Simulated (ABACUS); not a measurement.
The system is BN.

```
N B
1.0
     1.25112    0.72234    3.37293
    -1.25112    0.72234    3.37293
     0.00000   -1.44467    3.37293
N B
1 1
Direct
  0.66724 0.66724 0.66724
  0.00033 0.00033 0.00033
```

The cell is a database's computed one.

Base run:

* Program: ABACUS 3.10.1
* Functional: revTPSS
* Potentials or basis: SG15 ONCV 1.2 PBE
* Cutoff: 1320 eV
* Density cutoff: 5279 eV
* Basis: plane waves
* k mesh: 8 × 8 × 8
* Occupations: fermi-dirac, width 0.05 eV
* Spin: no spin polarisation

Its results: band gap on the k mesh 4.43 eV, indirect (least direct gap 5.12 eV); pressure 2.5 GPa.

**Question.** The run is repeated on the same cell with these changes: functional from revTPSS to MS2. What comes out?

**Answer.** Band gap on the k mesh 4.78 eV, indirect (least direct gap 5.61 eV); pressure 105.7 GPa.

Caveats: the potentials were made for another functional, which shifts forces and pressure; the pressure on the cell as given is tens of GPa (some runs).

A k mesh can miss the band edges.

Wall-clock times with 2 atoms in the input: MS2 band structure, 53 s on 4 MPI ranks of Intel Xeon Platinum 8488C (Sapphire Rapids); revTPSS band structure, 70 s on 4 MPI ranks of AMD EPYC 7R43 (Zen 3). The times give a sense of scale, and aren't a controlled comparison. The hosts were shared with other jobs.
